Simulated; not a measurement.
## Stiffness of compounds in space group Fm-3m

Method: DFT, r2SCAN, all-electron LAPW, scalar-relativistic.

All compounds have space group Fm-3m with 2 atoms in the primitive cell. V0, B0 and B0′ come from third-order Birch–Murnaghan fits to pressures at five volumes, with shape and internal coordinates held; prototypes and MP cells needn't be known phases. No run is spin-polarised.

Spin–orbit coupling is left out, though it moves levels of the heavy atoms by tenths of an eV or more.

LaSe: La 4a (0.000 0.000 0.000), Se 4b (0.500 0.000 0.000); MP-relaxed cell mp-1161; 12×12×12 mesh, smearing 0.08 eV; no spin
LaTe: La 4a (0.000 0.000 0.000), Te 4b (0.500 0.000 0.000); MP-relaxed cell mp-1560; 9×9×9 mesh, smearing 0.05 eV; no spin
LuAs: Lu 4b (0.500 0.000 0.000), As 4a (0.000 0.000 0.000); MP-relaxed cell mp-2017; 10×10×10 mesh, smearing 0.08 eV; no spin
BiTe: Bi 4a (0.000 0.000 0.000), Te 4b (0.500 0.000 0.000); MP-relaxed cell mp-567362; 10×10×10 mesh, smearing 0.05 eV; no spin
CsH: Cs 4a (0.000 0.000 0.000), H 4b (0.500 0.000 0.000); MP-relaxed cell mp-1057286; 7×7×7 mesh, smearing 0.02 eV; no spin
AgF: Ag 4a (0.000 0.000 0.000), F 4b (0.500 0.000 0.000); MP-relaxed cell mp-7592; 13×13×13 mesh, smearing 0.05 eV; no spin

```tsv
compound	V0 (Å³/atom)	B0 (GPa)	B0′
LaSe	28.49	72	4.5
LaTe	34.25	?	4.5
LuAs	22.86	86	3.8
BiTe	33.87	51	4.5
CsH	?	?	3.8
AgF	14.89	75	5.2
```

Task: Give the missing entry: row "CsH", column "B0 (GPa)".

Result: 10.

Task: Fill in "V0 (Å³/atom)" for the row "CsH".

Result: 32.45.

Task: Give the missing entry: row "LaTe", column "B0 (GPa)".

Result: 58.

Timing: 30 timed runs behind this (inputs of 2 atoms) took 4 to 41 s of wall time each (median 22 s), on one thread of Arm Neoverse V1 or Arm Neoverse V2 (where recorded). Launch command of the longest: `dft run input.yaml --threads 1 --pin off --max-ram 2048MiB --backend cpu --events-out ev --progress --plain --runs-dir out`. Some hosts were shared, so the times are rough. The program was a development build.
